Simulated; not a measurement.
LiCu2P2 (I4/mmm): electronic heat capacity and spin susceptibility from the density of states

These are results of DFT PBE, scalar-relativistic, plane waves, PAW, not measurements.

Plane waves to 420 eV, a k mesh through Γ of 14×14×14 on the computed 5-atom cell and Gaussian smearing (0.10 eV); no spin polarisation.

Relaxed cell: I4/mmm, a = 3.899 Å, b = 3.899 Å, c = 9.529 Å, α = 90.00°, β = 90.00°, γ = 90.00°, 5 atoms in the primitive cell. Whether it is the stable form of this composition wasn't checked.

The density of states at the Fermi level is 1.000 states/eV in the cell of 5 atoms (1 formula unit; both spins, tetrahedra on a 21×21×21 mesh).

Question: What Sommerfeld coefficient and Pauli susceptibility does this give?

Answer: Per formula unit N(E_F) = 1.000 states/eV. γ = (π²/3) k_B² N(E_F) N_A = 2.357 mJ/(mol K²) per state/eV, so γ = 2.4 mJ/(mol K²), a mole of formula units. χ_P = μ_B² N(E_F) N_A = 3.23×10⁻⁵ emu/mol per state/eV gives 3.2×10⁻⁵ emu/mol. This is the bare band result: a measured γ of the same phase is as a rule larger by a factor 1 + λ from phonons and spin fluctuations, the spin part of χ is larger by the Stoner factor, and a measured χ also holds orbital and core terms. N(E_F) at one energy is sensitive to the mesh where the density of states has sharp peaks.

The PBE single point behind this (5 atoms in its input) took 2 min (wall time) on one thread (processor not recorded). The program was a development build.
